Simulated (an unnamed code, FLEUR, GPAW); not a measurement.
## ZrPbO3: 3 runs at one level of theory

```
CELL_PARAMETERS angstrom
4.20893 0.00000 0.00000
0.00000 4.20893 0.00000
0.00000 0.00000 4.20893
ATOMIC_POSITIONS crystal
Pb 0.50000 0.50000 0.50000
Zr 0.00000 0.00000 0.00000
O 0.00000 0.50000 0.00000
O 0.00000 0.00000 0.50000
O 0.50000 0.00000 0.00000
```

The cell is a database's computed one, not the measured one.

Alike in all runs: task band structure; functional LDA; k mesh 6 × 6 × 6; occupations fermi-dirac, width 0.05 eV; no spin polarisation; no spin-orbit coupling. LDA stands for any of its common fits. Pressure is positive in compression and, in plane waves, holds the error of the finite cutoff. Gaps are the smaller of the mesh's and the band path's.

```tsv
program and potentials	plane-wave cutoff (eV)	notes	band gap (eV)	pressure (GPa)
GPAW, the program's PAW data sets (release 1.2.1) made for this functional	800	-	2.15	-12.59
unnamed code, all-electron LAPW, scalar-relativistic	-	-	2.17	-11.17
FLEUR, all-electron, FLAPW	-	-	2.17	-
```

The band gap spans 2.15 (GPAW, the program's PAW data sets (release 1.2.1) made for this functional) to 2.17 eV (FLEUR, all-electron, FLAPW), with all-electron results at 2.17. The pressure spans -12.59 (GPAW, the program's PAW data sets (release 1.2.1) made for this functional) to -11.17 GPa (unnamed code, all-electron LAPW, scalar-relativistic), with all-electron results at -11.17. The cell lies far from this level's equilibrium. Spin-orbit coupling, left out here, moves the band edges of heavy atoms.

The functional is the same throughout but for its coding, so the spread measures potentials, basis and numerics; runs on potential files found faulty are left out.

Wall times with 5 atoms in the input: LDA band structure in the unnamed code, 8.5 s on 4 threads of Intel Xeon Platinum 8488C (Sapphire Rapids). The hosts were shared, and the unnamed code was a development build.
